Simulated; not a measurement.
# What DFT gives for KH2N

```
H K N
1.0
     4.66037    0.00000    0.00000
     0.00000    3.96731    0.00000
    -0.63907    0.00000    6.29154
H K N
4 2 2
Direct
  0.29000 0.04000 0.88000
  0.71000 0.54000 0.12000
  0.71000 0.96000 0.12000
  0.29000 0.46000 0.88000
  0.22800 0.25000 0.29500
  0.77200 0.75000 0.70500
  0.28900 0.25000 0.77800
  0.71100 0.75000 0.22200
```

Level: revPBE, no spin polarisation; 420 eV; 6×7×4 Γ-centred mesh; fermi-dirac occupations (width 0.1 eV); the program, fixed geometry.

**Question.** Is the cell too large or too small?

**Answer.** The pressure is -1.4 GPa (compression positive), so with the atoms held at these fractions the cell would first shrink; the forces are large, so a full relaxation may end otherwise. The principal stresses -4.0, -0.9, 0.7 GPa differ, so its shape would change too.

**Question.** Describe some of the short contacts.

**Answer.** H–N at 1.05 Å: least valence density 2.06 e/Å³ and ELF 0.97 there, a shared, covalent-like contact. K–H at 2.80 Å: least valence density 0.05 e/Å³ and ELF 0.02 there, a closed-shell (ionic or weak) contact. K–N at 3.04 Å: least valence density 0.08 e/Å³ and ELF 0.04 there, a closed-shell (ionic or weak) contact. These are pseudo-fields; inside the PAW spheres they differ from the all-electron ones.

**Question.** Metal or insulator? Give the gap.

**Answer.** The gap is 2.03 eV, direct at the points sampled. A semilocal functional usually gives too small a gap.

**Question.** Which element gives electrons and which takes them?

**Answer.** Bader charges in e: K +0.83, H +0.24, N -1.31. In the mean K gives up most and N takes most.

**Question.** Where is the largest force?

**Answer.** The largest is on H1 (and as large on other atoms): 0.97 eV/Å, components (0.12, 0.91, -0.31). It makes 19° with the line to a nearest neighbour, N7 at 1.05 Å, pointing towards it.

Origin: a database entry at a rescaled volume. Caveats: forces of this functional can be a tenth off on these datasets.

Timing: the run behind this (8 atoms in its input) took 32 s of wall time on 2 threads (processor not recorded). The program was a development build.
